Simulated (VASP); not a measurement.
# NaCoO2 (R-3m) in VASP: further runs, part 3 of 3

VASP 6.6.1.

### Step 5. Relaxation of cell and atoms, PBE, collinear spin, ferromagnetic start

INCAR

```
PREC = Accurate
ENCUT = 680
EDIFF = 1E-6
ISMEAR = -1
SIGMA = 0.05
LREAL = F
LASPH = T
NELM = 150
ALGO = Normal
ISIF = 3
LWAVE = F
LCHARG = F
ISPIN = 2
MAGMOM = 2 0 0 0
LORBIT = 11
LMAXMIX = 4
GGA = PE
IBRION = 2
NSW = 40
EDIFFG = -0.02
```

KPOINTS

```
Automatic mesh
0
Gamma
  11 11 11
```

POSCAR

```
NaCoO2
1.0
    1.4406845822      0.8317796313      5.1466551420
   -1.4406845822      0.8317796313      5.1466551420
    0.0000000000     -1.6635592627      5.1466551420
Co Na O
1 1 2
Direct
    0.5000000000      0.5000000000      0.5000000000
    0.0000000000      0.0000000000      0.0000000000
    0.7694070600      0.7694070600      0.7694070600
    0.2305929400      0.2305929400      0.2305929400
```

Potentials or basis: VASP PAW PBE potentials, release 64 (Co_sv_GW, Na_sv_GW, O_GW).

Run with:

```sh
cat potpaw_PBE.64/Co_sv_GW/POTCAR potpaw_PBE.64/Na_sv_GW/POTCAR potpaw_PBE.64/O_GW/POTCAR > POTCAR
mpirun -np 1 vasp_std > vasp.out
```

OUTCAR:

```text
PREC = Accurate
   ENCUT = 680
   EDIFF = 1E-6
   ISMEAR = -1
   LREAL = F
   LASPH = T
   NELM = 150
   ISIF = 3
   ISPIN = 2
   LORBIT = 11
   GGA = PE
   IBRION = 2
   NSW = 40
   EDIFFG = -0.02

 ion  position               nearest neighbor table
   1  0.500  0.500  0.500-   4 1.93   3 1.93   4 1.93   4 1.93   3 1.93   3 1.93
   2  0.000  0.000  0.000-   3 2.30   4 2.30   3 2.30   3 2.30   4 2.30   4 2.30
   3  0.769  0.769  0.769-   1 1.93   1 1.93   1 1.93   2 2.30   2 2.30   2 2.30
   4  0.231  0.231  0.231-   1 1.93   1 1.93   1 1.93   2 2.30   2 2.30   2 2.30

  LATTYP: Found a trigonal (rhomboedric) cell.
 ALAT       =     5.4088343080
 COS(alpha) =     0.8581071678

  Lattice vectors:

 A1 = (   1.4406845822,   0.8317796313,   5.1466551420)
 A2 = (  -1.4406845822,   0.8317796313,   5.1466551420)
 A3 = (   0.0000000000,  -1.6635592627,   5.1466551420)

Analysis of symmetry for initial positions (statically):
=====================================================================
 Subroutine PRICEL returns:
 Original cell was already a primitive cell.

 Routine SETGRP: Setting up the symmetry group for a
 trigonal (rhombohedral) supercell.

 Subroutine GETGRP returns: Found 12 space group operations
[... 196 lines left out ...]
  in kB       69.7547029     69.7547029     42.6965426      0.0000000     -0.0000000      0.0000000
  external PRESSURE =      60.7353161 kB  Pullay stress =       0.0000000 kB
[... 147 lines left out ...]
 number of electron      38.0000003 magnetization      -0.0000000

 number of electron      38.0000003 magnetization       0.0000000

 Free energy of the ion-electron system (eV)
  ---------------------------------------------------
  ext. energy  EPLUGINS =         0.00000000
  ---------------------------------------------------
  free energy    TOTEN  =       -26.84004839 eV

  energy without entropy =      -26.84004051  energy(sigma->0) =      -26.84004445

 E-fermi :   5.6370     XC(G=0): -11.6987

 val. band max:        5.1416934485   @ k =  -0.4545   0.3636   0.3636
 cond. band min:       6.0601953971   @ k =  -0.4545   0.2727   0.2727
 fundamental gap:      0.9185019486
 Fermi energy:         5.6369873909

 spin component 1

 k-point     1 :       0.0000    0.0000    0.0000
  band No.  band energies     occupation
      1     -89.8986      1.00000
      2     -53.2179      1.00000
      3     -53.2179      1.00000
      4     -53.0694      1.00000
      5     -46.1475      1.00000
      6     -18.1383      1.00000
[... 637 lines left out ...]
     23      14.9275      0.00000
     24      16.6647      0.00000

 [... further k-points ...]

 spin component 2

 k-point     1 :       0.0000    0.0000    0.0000
  band No.  band energies     occupation
      1     -89.8986      1.00000
      2     -53.2179      1.00000
      3     -53.2179      1.00000
      4     -53.0694      1.00000
      5     -46.1475      1.00000
      6     -18.1383      1.00000
[... 670 lines left out ...]
  FREE ENERGIE OF THE ION-ELECTRON SYSTEM (eV)
  ---------------------------------------------------
  free  energy   TOTEN  =       -26.8400483853 eV

  energy  without entropy=      -26.8400405059  energy(sigma->0) =      -26.84004445

 reached required accuracy - stopping structural energy minimisation

 total charge

# of ion       s       p       d       f       tot
--------------------------------------------------
    1        2.168   6.307   6.692   0.022  15.188
    2        2.006   6.030   0.040   0.000   8.076
    3        1.529   3.400   0.000   0.000   4.929
    4        1.529   3.400   0.000   0.000   4.929
--------------------------------------------------
tot          7.233  19.136   6.732   0.022  33.122

 magnetization (x)

# of ion       s       p       d       f       tot
--------------------------------------------------
    1       -0.000  -0.000   0.000   0.000   0.000
    2        0.000  -0.000   0.000   0.000  -0.000
    3        0.000  -0.000   0.000   0.000  -0.000
    4        0.000  -0.000   0.000   0.000  -0.000
--------------------------------------------------
tot          0.000  -0.000   0.000   0.000  -0.000
```

It took 41 min on 1 thread of Intel Xeon 6975P-C (Granite Rapids), shared host; peak memory 0.71 GiB.

What came out:

```yaml
Free_energy: -26.8400 eV
Relaxed_volume: 9.60 Å³/atom
Relaxed_cell: a = 5.451 Å, b = 5.451 Å, c = 5.451 Å, α = 31.13°, β = 31.13°, γ = 31.13°
Space_group_after_relaxing_to_0.05_Å: R-3m (No. 166)
Energy_gained_by_relaxing: 7.1 meV/atom
Ionic_steps: 5
Pressure_after_relaxing: 0.1 GPa
Band_gap_on_the_k_mesh: 0.92 eV, indirect (least direct gap 1.02 eV)
Net_moment: 0.00 μB per cell
Valence_electrons_inside_the_program's_atomic_spheres: Co 15.19; Na 8.08; O 4.93
```

Forces in eV/Å, atoms in the order of the input:
```
Co   0.000  0.000  0.000
Na   0.000  0.000  0.000
O    0.000  0.000  0.003
O    0.000  0.000 -0.003
```

Step by step:
```csv
step,energy change (eV),largest force (eV/Å),pressure (GPa),volume (Å³)
1,0.0000,0.0644,6.07,37.00
2,-0.0182,0.3615,-3.06,38.91
3,-0.0242,0.2633,-0.17,38.26
4,-0.0282,0.0577,0.08,38.37
5,-0.0284,0.0030,0.09,38.40
```

Final structure:
```yaml
crystal:
  lattice:
    - [1.46242, 0.84433, 5.18259]
    - [-1.46242, 0.84433, 5.18259]
    - [0.00000, -1.68866, 5.18259]
  atoms:
    - { symbol: Co, position: [0.50000, 0.50000, 0.50000] }
    - { symbol: Na, position: [0.00000, 0.00000, 0.00000] }
    - { symbol: O, position: [0.77053, 0.77053, 0.77053] }
    - { symbol: O, position: [0.22947, 0.22947, 0.22947] }
```

Caveat: the starting moments collapsed, and a magnetic state may lie lower; an odd mesh through Γ misses points on the zone boundary, where band edges often lie. Expect the measured gap to be larger: semilocal functionals such as PBE lack the derivative discontinuity.

### Step 6. For comparison

An earlier run on the cell as given: functional PBE; potentials or basis VASP PAW PBE potentials, release 64 (Co, Na_pv, O); cutoff 520 eV; k mesh 11 × 11 × 11; occupations fermi-dirac, width 0.05 eV; collinear spin, ferromagnetic start; starting moments [2.0, 0.0, 0.0, 0.0] μB.

* Pressure: 6.5 GPa
* Largest force: 0.043 eV/Å
* Band gap on the k mesh: 0.97 eV, indirect (least direct gap 1.06 eV)
* Net moment: 0.00 μB per cell
* Valence electrons inside the program's atomic spheres: Co 8.34; Na 6.09; O 5.01
